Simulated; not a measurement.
**EuN: convergence with k mesh**

EuN:

```
CELL_PARAMETERS angstrom
0.00000 2.50700 2.50700
2.50700 0.00000 2.50700
2.50700 2.50700 0.00000
ATOMIC_POSITIONS crystal
Eu 0.00000 0.00000 0.00000
N 0.50000 0.50000 0.50000
```

* Program: an electronic-structure code
* Task: convergence study
* Functional: PBEsol
* Potentials or basis: built-in PAW
* Cutoff: 420 eV (not typed: the program's choice for these potentials)
* k mesh: 3 × 3 × 3
* Occupations: methfessel-paxton, width 0.05 eV
* Spin: non-collinear spin, ferromagnetic start, spin-orbit coupling
* Starting moments: [[4.041, 4.041, 4.041], [0.0, 0.0, 0.0]] μB

These are the settings of the first run; the series varies k mesh, with any setting tied to it.

Hardware: 2 threads of Intel(R) Xeon(R) 6975P-C (Granite Rapids), on a shared host.

```tsv
k mesh	energy less the tightest run, at zero smearing (meV/atom)	pressure (GPa)	absolute moment (μB)	SCF cycles	CPU time (s)	peak memory (GiB)
3 × 3 × 3	8.31	-3.26	6.74	17	5.4	0.44
4 × 4 × 4	4.09	-3.33	6.71	20	8.6	0.45
5 × 5 × 5	-2.28	-3.92	6.71	16	8.8	0.48
7 × 7 × 7	2.37	-4.03	6.70	16	16	0.53
8 × 8 × 8	0.16	-4.13	6.71	16	22	0.56
10 × 10 × 10	0.78	-3.99	6.70	17	39	0.65
13 × 13 × 13	0.15	-4.05	6.70	17	70	0.84
15 × 15 × 15	0.00	-4.02	6.70	16	100	1
```

Against the tightest run, the energy stays within 1 meV/atom from 8 × 8 × 8 on; the pressure stays within 0.1 GPa from 10 × 10 × 10 on; the absolute moment stays within 0.02 μB from 4 × 4 × 4 on. Meshes of other sizes hit other points, so gaps and Fermi surfaces needn't settle smoothly. The tightest run that finished is the yardstick and may itself not be fully converged.

Caveat, for the tightest run too: the pressure holds a Pulay correction of +0.3 GPa for the finite cutoff; a cell with one magnetic atom can't hold antiferromagnetic order, which such compounds often take; without U or exact exchange the f levels are misplaced, which can close gaps and shift moments and volumes; the PAW data sets come from PBE, with cores solved anew for the run's functional, which leaves a small shift of forces and pressure; the thresholds are loose for stress. The state reached can hang on the start; a lower one may exist.
